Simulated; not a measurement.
# BP with a defect (Bi on a B site): a single-point run

Wanted: field gradients for BP with a defect (Bi on a B site).

Program: an electronic-structure code. Level of theory: DFT, PBE, plane-wave PAW, default files, scalar-relativistic. These are calculated values, not measurements.

**1. The starting structure**

It takes space group F-43m (No. 216, cubic). Conventional cell: a = 13.614 Å, b = 13.614 Å, c = 13.614 Å, α = 90.00°, β = 90.00°, γ = 90.00°. Bi (site symmetry -43m) has 4 P at 1.97 Å as nearest neighbours. B (site symmetry m) is surrounded by 4 P at 1.97 Å. B (site symmetry 3m) is surrounded by 4 P at 1.97 Å. Around B (site symmetry 2mm) lie 4 P at 1.97 Å. P (site symmetry 3m) is surrounded by 1 Bi at 1.97 Å and 3 B at 1.97 Å. P (site symmetry 2mm) has 4 B at 1.97 Å as nearest neighbours. P (site symmetry m) has 4 B at 1.97 Å as nearest neighbours. Only part of the 10 independent sites is listed.

Structure file:

```cif
data_structure
_symmetry_space_group_name_H-M 'P 1'
_symmetry_Int_Tables_number 1
_cell_length_a 9.6266
_cell_length_b 9.6266
_cell_length_c 9.6266
_cell_angle_alpha 60.000
_cell_angle_beta 60.000
_cell_angle_gamma 60.000
_cell_volume 630.81
loop_
_atom_site_label
_atom_site_type_symbol
_atom_site_fract_x
_atom_site_fract_y
_atom_site_fract_z
_atom_site_occupancy
Bi1 Bi 0.00000 0.00000 0.00000 1
B1 B 0.00000 0.00000 0.33333 1
B2 B 0.00000 0.00000 0.66667 1
B3 B 0.00000 0.33333 0.00000 1
B4 B 0.00000 0.33333 0.33333 1
B5 B 0.00000 0.33333 0.66667 1
B6 B 0.00000 0.66667 0.00000 1
B7 B 0.00000 0.66667 0.33333 1
B8 B 0.00000 0.66667 0.66667 1
B9 B 0.33333 0.00000 0.00000 1
B10 B 0.33333 0.00000 0.33333 1
B11 B 0.33333 0.00000 0.66667 1
B12 B 0.33333 0.33333 0.00000 1
B13 B 0.33333 0.33333 0.33333 1
B14 B 0.33333 0.33333 0.66667 1
B15 B 0.33333 0.66667 0.00000 1
B16 B 0.33333 0.66667 0.33333 1
B17 B 0.33333 0.66667 0.66667 1
B18 B 0.66667 0.00000 0.00000 1
B19 B 0.66667 0.00000 0.33333 1
B20 B 0.66667 0.00000 0.66667 1
B21 B 0.66667 0.33333 0.00000 1
B22 B 0.66667 0.33333 0.33333 1
B23 B 0.66667 0.33333 0.66667 1
B24 B 0.66667 0.66667 0.00000 1
B25 B 0.66667 0.66667 0.33333 1
B26 B 0.66667 0.66667 0.66667 1
P1 P 0.08333 0.08333 0.08333 1
P2 P 0.08333 0.08333 0.41667 1
P3 P 0.08333 0.08333 0.75000 1
P4 P 0.08333 0.41667 0.08333 1
P5 P 0.08333 0.41667 0.41667 1
P6 P 0.08333 0.41667 0.75000 1
P7 P 0.08333 0.75000 0.08333 1
P8 P 0.08333 0.75000 0.41667 1
P9 P 0.08333 0.75000 0.75000 1
P10 P 0.41667 0.08333 0.08333 1
P11 P 0.41667 0.08333 0.41667 1
P12 P 0.41667 0.08333 0.75000 1
P13 P 0.41667 0.41667 0.08333 1
P14 P 0.41667 0.41667 0.41667 1
P15 P 0.41667 0.41667 0.75000 1
P16 P 0.41667 0.75000 0.08333 1
P17 P 0.41667 0.75000 0.41667 1
P18 P 0.41667 0.75000 0.75000 1
P19 P 0.75000 0.08333 0.08333 1
P20 P 0.75000 0.08333 0.41667 1
P21 P 0.75000 0.08333 0.75000 1
P22 P 0.75000 0.41667 0.08333 1
P23 P 0.75000 0.41667 0.41667 1
P24 P 0.75000 0.41667 0.75000 1
P25 P 0.75000 0.75000 0.08333 1
P26 P 0.75000 0.75000 0.41667 1
P27 P 0.75000 0.75000 0.75000 1
```

**2. The calculation**

The input, input.yaml:

```yaml
crystal:
  lattice:
    - [0.0, 6.807, 6.807]
    - [6.807, 0.0, 6.807]
    - [6.807, 6.807, 0.0]
  atoms:
    - { symbol: Bi, position: [0.0, 0.0, 0.0] }
    - { symbol: B, position: [0.0, 0.0, 0.3333333333] }
    - { symbol: B, position: [0.0, 0.0, 0.6666666667] }
    - { symbol: B, position: [0.0, 0.3333333333, 0.0] }
    - { symbol: B, position: [0.0, 0.3333333333, 0.3333333333] }
    - { symbol: B, position: [0.0, 0.3333333333, 0.6666666667] }
    - { symbol: B, position: [0.0, 0.6666666667, 0.0] }
    - { symbol: B, position: [0.0, 0.6666666667, 0.3333333333] }
    - { symbol: B, position: [0.0, 0.6666666667, 0.6666666667] }
    - { symbol: B, position: [0.3333333333, 0.0, 0.0] }
    - { symbol: B, position: [0.3333333333, 0.0, 0.3333333333] }
    - { symbol: B, position: [0.3333333333, 0.0, 0.6666666667] }
    - { symbol: B, position: [0.3333333333, 0.3333333333, 0.0] }
    - { symbol: B, position: [0.3333333333, 0.3333333333, 0.3333333333] }
    - { symbol: B, position: [0.3333333333, 0.3333333333, 0.6666666667] }
    - { symbol: B, position: [0.3333333333, 0.6666666667, 0.0] }
    - { symbol: B, position: [0.3333333333, 0.6666666667, 0.3333333333] }
    - { symbol: B, position: [0.3333333333, 0.6666666667, 0.6666666667] }
    - { symbol: B, position: [0.6666666667, 0.0, 0.0] }
    - { symbol: B, position: [0.6666666667, 0.0, 0.3333333333] }
    - { symbol: B, position: [0.6666666667, 0.0, 0.6666666667] }
    - { symbol: B, position: [0.6666666667, 0.3333333333, 0.0] }
    - { symbol: B, position: [0.6666666667, 0.3333333333, 0.3333333333] }
    - { symbol: B, position: [0.6666666667, 0.3333333333, 0.6666666667] }
    - { symbol: B, position: [0.6666666667, 0.6666666667, 0.0] }
    - { symbol: B, position: [0.6666666667, 0.6666666667, 0.3333333333] }
    - { symbol: B, position: [0.6666666667, 0.6666666667, 0.6666666667] }
    - { symbol: P, position: [0.0833333333, 0.0833333333, 0.0833333333] }
    - { symbol: P, position: [0.0833333333, 0.0833333333, 0.4166666667] }
    - { symbol: P, position: [0.0833333333, 0.0833333333, 0.75] }
    - { symbol: P, position: [0.0833333333, 0.4166666667, 0.0833333333] }
    - { symbol: P, position: [0.0833333333, 0.4166666667, 0.4166666667] }
    - { symbol: P, position: [0.0833333333, 0.4166666667, 0.75] }
    - { symbol: P, position: [0.0833333333, 0.75, 0.0833333333] }
    - { symbol: P, position: [0.0833333333, 0.75, 0.4166666667] }
    - { symbol: P, position: [0.0833333333, 0.75, 0.75] }
    - { symbol: P, position: [0.4166666667, 0.0833333333, 0.0833333333] }
    - { symbol: P, position: [0.4166666667, 0.0833333333, 0.4166666667] }
    - { symbol: P, position: [0.4166666667, 0.0833333333, 0.75] }
    - { symbol: P, position: [0.4166666667, 0.4166666667, 0.0833333333] }
    - { symbol: P, position: [0.4166666667, 0.4166666667, 0.4166666667] }
    - { symbol: P, position: [0.4166666667, 0.4166666667, 0.75] }
    - { symbol: P, position: [0.4166666667, 0.75, 0.0833333333] }
    - { symbol: P, position: [0.4166666667, 0.75, 0.4166666667] }
    - { symbol: P, position: [0.4166666667, 0.75, 0.75] }
    - { symbol: P, position: [0.75, 0.0833333333, 0.0833333333] }
    - { symbol: P, position: [0.75, 0.0833333333, 0.4166666667] }
    - { symbol: P, position: [0.75, 0.0833333333, 0.75] }
    - { symbol: P, position: [0.75, 0.4166666667, 0.0833333333] }
    - { symbol: P, position: [0.75, 0.4166666667, 0.4166666667] }
    - { symbol: P, position: [0.75, 0.4166666667, 0.75] }
    - { symbol: P, position: [0.75, 0.75, 0.0833333333] }
    - { symbol: P, position: [0.75, 0.75, 0.4166666667] }
    - { symbol: P, position: [0.75, 0.75, 0.75] }
kpoints:
  mp_grid: { grid: [1, 1, 1] }
scf:
  occupations: { method: fermi_dirac, width: 0.01 }
  max_iter: 60
hamiltonian:
  xc: pbe
  pseudopotentials: { kind: paw }
output:
  forces: true
  stress: true
  populations: true
  efg:
    quadrupole_moments_barn: { Bi: -0.516, B: 0.04059 }
    contact_densities: true
```

Launch:

```
dft run input.yaml --threads 1 --pin off --max-ram 3072MiB --backend cpu --events-out ev --progress --plain --runs-dir out
```

The log of the run (excerpt; [...] marks lines left out):

```text
Warning: RAYON_NUM_THREADS=1 ignored (pool sized by the plan → 1); use --threads N
Bi: output.efg is read without spin–orbit coupling, which moves field gradients at and beside such atoms by some per cent and up to a factor of two; PAW files take it under magnetization.noncollinear and magnetization.spin_orbit
[...]
Pseudopotentials: kind: paw
Pseudopotential: Bi, paw, valence charge 15, recommended cutoff 420 eV (normal), Bi.paw
Pseudopotential: B, paw, valence charge 3, recommended cutoff 420 eV (normal), B.paw
Pseudopotential: P, paw, valence charge 5, recommended cutoff 420 eV (normal), P.paw
Functional definition: PBE
[...]
Crystal: 54 atoms, lattice volume = 630.808 Å³
Basis set: ecut = 420 eV, 12339 PW (Γ), exchange–correlation on 144×144×144 points (8 copies of the dense FFT grid, shifted against one another)
Bands: 168, of which v1, the nominal top of the filled ones, is band 114 counted from 1 (113 counted from 0)
Symmetry: 24 space group operations
Space group: F-43m (ITA 216), of the structure as read, at distance tolerance 8.6e-5 Å
k-points: 1
[...]
SCF iter   1: F=—  HF=-36837.468940 eV  |F-HF|=—  |Δ(HF+E_count)|=         —  Δρ=6.69e-3  dr2=3.49e-1  ethr=1.77e-3  ⟨swp⟩=9.0  Hψ=978  notcnv=0  defer=2
[...]
SCF iter   8: F=-36837.374183 eV  HF=-36837.374183 eV  |F-HF|=6.82e-9  |Δ(HF+E_count)|=   1.16e-7  Δρ=1.56e-6  dr2=2.98e-8  ethr=4.39e-11  ⟨swp⟩=22.0  Hψ=1141  notcnv=0
[...]
SCF converged after 8 iterations
[...]
            electrostatic potential = -1496.589634 V   contact ρ = 16013.257209 e/Å³
[...]
            electrostatic potential = -1496.819248 V   contact ρ = 16014.360878 e/Å³
--- Band table (eV) ---
[...]
--- Löwdin populations: 54 sites ---
  site symbol       q [e]
     0     Bi     14.1553
     1      B      3.6926
     2      B      3.6926
     3      B      3.6926
     4      B      3.7014
     5      B      3.6926
     6      B      3.6926
     7      B      3.6926
     8      B      3.7030
     9      B      3.6926
    10      B      3.7014
    11      B      3.6926
    12      B      3.7014
    13      B      3.7014
    14      B      3.7005
    15      B      3.6926
    16      B      3.7005
    17      B      3.7005
    18      B      3.6926
    19      B      3.6926
    20      B      3.7030
    21      B      3.6926
    22      B      3.7005
    23      B      3.7005
    24      B      3.7030
    25      B      3.7005
    26      B      3.7030
    27      P      4.4385
    28      P      4.2593
    29      P      4.4385
    30      P      4.2593
    31      P      4.2593
    32      P      4.2601
    33      P      4.4385
    34      P      4.2601
    35      P      4.2601
    36      P      4.2593
    37      P      4.2593
    38      P      4.2601
    39      P      4.2593
    40      P      4.2597
    41      P      4.2597
    42      P      4.2601
    43      P      4.2597
    44      P      4.2601
    45      P      4.4385
    46      P      4.2601
    47      P      4.2601
    48      P      4.2601
    49      P      4.2597
    50      P      4.2601
    51      P      4.2601
    52      P      4.2601
    53      P      4.2698
  spilling = 0.008652 (of n_electrons = 228.000000)
```

Run time: 17 s. Hardware: 1 thread of Arm Neoverse V2, shared host; peak memory 0.83 GiB.

**3. Can this be trusted?**

This run ends as converged, with warnings (gradients without spin orbit). It gives a pressure of 18 GPa and a largest force of 19.8 eV/Å, which is large; a structure far from rest gives such values too, whatever the setting.

The suspect setting: kpoints.mp_grid.grid is [1, 1, 1]. The zone is sampled at a single point, which suits only large cells or molecules.

To check: set kpoints.mp_grid.grid to [3, 3, 3].

**4. A check with that setting changed**

Other changes include scf.max_iter, output requests.

input.yaml: that of step 2 with these lines changed.

```diff
@@ -61,6 +61,5 @@
 kpoints:
-  mp_grid: { grid: [1, 1, 1] }
+  mp_grid: { grid: [3, 3, 3] }
 scf:
   occupations: { method: fermi_dirac, width: 0.01 }
-  max_iter: 60
 hamiltonian:
@@ -75 +74,5 @@
     contact_densities: true
+  write_density: true
+  write_potential: true
+  elf: true
+  volumetric_format: npy
```

Launch:

```
dft run input.yaml --threads 1 --pin off --max-ram 3072MiB --backend cpu --events-out ev --progress --plain --runs-dir out
```

From the output:

```text
[...]
Basis set: ecut = 420 eV, 12339 PW (Γ), exchange–correlation on 144×144×144 points (8 copies of the dense FFT grid, shifted against one another)
[...]
k-points: 4 of 27 (time reversal used)
[...]
SCF iter   1: F=—  HF=-36854.400107 eV  |F-HF|=—  |Δ(HF+E_count)|=         —  Δρ=2.72e-3  dr2=8.10e-2  ethr=1.77e-3  ⟨swp⟩=10.0  Hψ=4070  notcnv=0  defer=32
preconditioner: auto → Resta (q_TF=auto, 2.303 Å⁻¹)  ε∞=5.1  [insulator: Δε(μ)=0.091 eV  Ē_g=10.764 eV  σ=0.010 eV  W_gap=0.81  n_scr=136 (ndim 8)  ℏωp=21.8 eV  f_vac=0.000  D(μ)=18.18/eV (n_scr^D=136)  ε∞_Penn≈5.1]
SCF iter   2: F=—  HF=-36854.388429 eV  |F-HF|=—  |Δ(HF+E_count)|=   1.17e-2  Δρ=1.40e-3  dr2=1.52e-2  ethr=3.55e-5  ⟨swp⟩=3.0  Hψ=1449  notcnv=0  defer=179
[...]
SCF iter   6: F=—  HF=-36854.387923 eV  |F-HF|=—  |Δ(HF+E_count)|=   2.82e-4  Δρ=1.01e-5  dr2=8.31e-7  ethr=7.71e-9  ⟨swp⟩=2.5  Hψ=984  notcnv=0  defer=179
SCF iter   7: F=-36854.387923 eV  HF=-36854.387923 eV  |F-HF|=5.23e-9  |Δ(HF+E_count)|=   1.18e-7  Δρ=2.48e-6  dr2=5.12e-8  ethr=4.39e-11  ⟨swp⟩=25.0  Hψ=7395  notcnv=0
[...]
SCF converged after 7 iterations
Free energy (F): -36854.387923 eV
[...]
E sigma→0 (E₀):  -36854.384999 eV
[...]
Fermi energy:    11.360374 eV
[...]
  P = ⅓ Tr σ = 14.4792 GPa (144.792 kbar)
[...]
```

Wall time 86 s (1 thread of Arm Neoverse V2, shared host); peak memory 1.2 GiB.

The printed gradients, by site:

| site | atoms | distance from the defect (Å) | V_zz (10²¹ V/m²) | η | C_Q (MHz) |
| --- | --- | --- | --- | --- | --- |
| Bi | 1 | 0.00 | 0.00 | – | 0 (²⁰⁹Bi) |
| P28 | 28, 30, 34, 46 | 1.97 | 2.26 | 0.00 | – |
| B2 | 2, 3, 4, 6, … | 3.21 | 0.40 | 0.01 | 0.396 (¹¹B) |
| P33 | 33, 35, 36, 39, … | 3.76 | -0.60 | 0.10 | – |
| B15 | 15, 17, 18, 23, … | 4.54 | -0.049 | 0.65 | -0.048 (¹¹B) |
| P29 | 29, 31, 32, 37, … | 4.95 | 0.93 | 0.55 | – |
| B5 | 5, 11, 13, 14 | 5.56 | -0.053 | 0.00 | -0.052 (¹¹B) |
| B9 | 9, 21, 25, 27 | 5.56 | -0.091 | 0.00 | -0.089 (¹¹B) |
| P41 | 41, 42, 44, 50 | 5.90 | -0.033 | 0.00 | – |
| P54 | 54 | 5.90 | 0.00 | – | – |

C_Q = eQV_zz/h, which is 24.18 MHz for Q = 1 b and V_zz = 10²¹ V/m²; η = (V_xx − V_yy)/V_zz. Nuclear quadrupole moments: year-2017 set (Pyykkö). A dash under C_Q marks elements without a common quadrupolar isotope.

| run | ending | energy change | pressure (GPa) | gap (eV) | force (eV/Å) | cycles | time |
| --- | --- | --- | --- | --- | --- | --- | --- |
| first try | converged | +315.1 meV/atom | 18.3 | 0.02 | 19.75 | 8 | 17 s |
| second try | converged | 0 | 14.5 | 0.00 | 19.83 | 7 | 86 s |

**5. Outcome**

| quantity | value |
| --- | --- |
| first try | converged, 8 SCF cycles |
| fault in the input | one k-point |
| second try | converged, 7 SCF cycles |
| energy (zero set by the potentials) | -36854.3879 eV |
| pressure | 14.48 GPa |
| gap on the mesh | none (metal on this mesh) |
| largest force | 19.831 eV/Å |
| largest V_zz in size | 2.26 × 10²¹ V/m² at P28 |

Both runs converge, but the first lies +315.1 meV/atom from the second; on mending, the pressure goes from 18.3 to 14.5 GPa, the gap on the mesh closes (it was 0.02 eV), the largest force goes from 19.75 to 19.83 eV/Å. The second, on usual settings, is the one to trust of the two, though its own convergence isn't tested here. The largest force in the second run is 19.831 eV/Å, so the atoms are not at their relaxed places.
